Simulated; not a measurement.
**SiRu: a prediction, then the measurements**

Method: DFT PBE, scalar-relativistic, plane waves, PAW.

Settings: cutoff 420 eV, Γ-centred mesh 18×18×18 on the computed 2-atom cell, Gaussian smearing of 0.10 eV; no spin polarisation.

Relaxed structure:

```cif
data_structure
_symmetry_space_group_name_H-M 'Pm-3m'
_symmetry_Int_Tables_number 221
_cell_length_a 2.9365
_cell_length_b 2.9365
_cell_length_c 2.9365
_cell_angle_alpha 90.000
_cell_angle_beta 90.000
_cell_angle_gamma 90.000
_cell_volume 25.32
loop_
_atom_site_label
_atom_site_type_symbol
_atom_site_symmetry_multiplicity
_atom_site_Wyckoff_symbol
_atom_site_fract_x
_atom_site_fract_y
_atom_site_fract_z
_atom_site_occupancy
Si1 Si 1 b 0.50000 0.50000 0.50000 1
Ru1 Ru 1 a 0.00000 0.00000 0.00000 1
```

| Property | Result |
| --- | --- |
| Space group | Pm-3m (No. 221) |
| Volume per atom | 12.66 Å³ |
| Formation energy from the elements' standard states (uncorrected) | -0.627 eV/atom |
| Kohn–Sham band gap | none (metal) |
| Density of states at the Fermi level | 0.2 states/eV per cell |
| Orbital (Löwdin) character within 0.5 eV of the Fermi level | Ru 4d 48 %, Si 3p 21 %, Si 3s 19 %, unprojected 9 % |
| Bulk modulus | 255 GPa |
| Its pressure derivative | 4.6 |
| Bader charge by site (e) | Si (1 in the cell) 0.68, Ru (1 in the cell) -0.68 |

**Against measurements.**

Measured lattice constant a of SiRu: 2.909 Å (a printed reference work (data compilation, original work of 1962)). This calculation gives 2.937 Å (+0.9 %). The calculation is for 0 K without zero-point motion.

It was relaxed from a Materials Project cell. Löwdin shares on free-atom orbitals overweight diffuse shells.

Wall times with 2 atoms in the input, where recorded: PBE cell relaxation, 12 s; PBE single point, 19 s. They ran on one thread of Intel Xeon Platinum 8488C (Sapphire Rapids). Launch command: `dft run input.yaml --threads 1 --pin off --max-ram 2560MiB --backend cpu --events-out ev --progress --plain --runs-dir out`. Each time covers all that its run computed. The hosts were shared, so the times are rough. The program was a development build.
